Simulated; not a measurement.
Sn2Ir: the effect of functional

Sn2Ir:

```xyz
3
Lattice="0.0000 3.1043 3.1043 3.1043 0.0000 3.1043 3.1043 3.1043 0.0000" Properties=species:S:1:pos:R:3 pbc="T T T"
Ir    0.0000    0.0000    0.0000
Sn    4.6565    4.6565    4.6565
Sn    1.5522    1.5522    1.5522
```

The cell isn't the ideal one: volume scaled by 0.94.

Alike in all runs:

```yaml
Program: an electronic-structure code
Task: single point
Potentials_or_basis: built-in PAW
k_mesh: 7 × 7 × 7
Occupations: fermi-dirac, width 0.05 eV
Spin: no spin polarisation
```

```csv
functional,cutoff,pressure (GPa)
LDA,420 eV (not typed: the program's choice for these potentials),?
PBEsol,420 eV (not typed: the program's choice for these potentials),9.8
r2SCAN,500 eV (not typed: the program's choice for these potentials),11.8
```

Q: What does the run with functional LDA give?

A: Pressure 6.6 GPa.

Caveats: the PAW data sets come from PBE, with cores solved anew for the run's functional, which leaves a small shift of forces and pressure.

Runs at the PBE level aren't shown here.

Wall-clock times with 3 atoms in the input: PBEsol single point, 0.57 s; LDA single point, 0.6 s; r2SCAN single point, 1.4 s. They ran on 2 threads of AMD EPYC 9R45 (Zen 5). The times give a sense of scale, and aren't a controlled comparison. The hosts were shared with other jobs. The program was a development build.
